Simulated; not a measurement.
EuCd₂Sb₂

The computed numbers are results of PBE, scalar-relativistic (collinear spin) in a plane-wave PAW code at 420 eV, 8×8×4 k-mesh, Gaussian smearing of 0.05 eV; PAW files: the program's generated set soft_2.

```yaml
crystal:
  lattice:
    - [4.78537, 0.00000, 0.00000]
    - [-2.39269, 4.14425, 0.00000]
    - [0.00000, 0.00000, 7.65053]
  atoms:
    - { symbol: Cd, position: [0.66667, 0.33333, 0.36419] }
    - { symbol: Cd, position: [0.33333, 0.66667, 0.63581] }
    - { symbol: Eu, position: [0.00000, 0.00000, 0.00000] }
    - { symbol: Sb, position: [0.66667, 0.33333, 0.75761] }
    - { symbol: Sb, position: [0.33333, 0.66667, 0.24239] }
```

The chain of runs began from a structure of the Materials Project database, expanded in volume; all values here are this work's own. Such entries can be computed or ordered models and not known phases.

Magnetic state: ferromagnetic, site spin moments Eu 6.86 μB.

The run above is the reference. The same cell was run again with other input settings; several of them aren't fit for production, so the rows show the settings' effect and aren't properties of the material.

```tsv
keys changed	outcome	ΔE (meV/atom)	P (GPa)	gap on the mesh (eV)	cell moment (μB)	largest force component (eV/Å)	SCF iterations	rough core-seconds	new warnings
none (reference)	converged	0.0	0.0	metal	6.97	0.003	–	–	–
scf.n_extra_bands: 2	refused	–	–	–	–	–	0	0.1	–
scf.mixing.preconditioner: "none"	converged	0.0	0.0	metal	6.97	0.003	12	50	–
scf.occupations.width: 0.05 → 0.01; scf.convergence.dr2_threshold: 1e-06	converged	0.0	0.0	metal	6.97	0.003	12	50	force scf threshold loose; stress scf threshold loose
```

ΔE is the energy with the smearing extrapolated to zero. It is left out where the change alters the Hamiltonian or the spin treatment. The varied runs start from atomic densities (corrected by the program's trained start where that serves), with the default search for lower states unless a row changes it, while the reference went on from a saved state, so a magnet may end in another state whatever the setting.

- Message for «scf.n_extra_bands: 2»: inconsistent input (scf.n_extra_bands): n_bands = 46 cannot host the net starting moment |Σ_I m_I| = 7.0000 μB: with N_el = 87 the majority spin channel must hold (N_el + |M|)/2 = 47.0000 electrons at no more than one per band — at least 47 bands (46 bands cap the reachable moment at 2·n_bands − N_el = 5.0000 μB); …

Problem. What happens with these changes: scf.occupations.width: 0.05 → null; scf.occupations.method: "gaussian" → "tetrahedron"?

Solution. outcome converged, ΔE (meV/atom) 0.1, P (GPa) 0.0, gap on the mesh (eV) metal, cell moment (μB) 6.98, largest force component (eV/Å) 0.005, SCF iterations 21, rough core-seconds 100, new warnings band table not solved further; tetrahedron derivatives may miss energy slope.

5 further runs (cut off, refused for memory, with changed atoms or starts, or in doubt) are left out.

Of the reference: Without a U the 4f levels of Eu lie too near the Fermi level, so their share of the states there, and what hangs on it, is overstated. Spin–orbit coupling, which matters for such heavy elements, is left out. The run wasn't fully tested for a lower electronic state. Site moments are of spin, integrated over atomic spheres.

Hardware for the timed runs behind this: 4 threads of Arm Neoverse V2. The machines were shared with other jobs. The program was a development build.
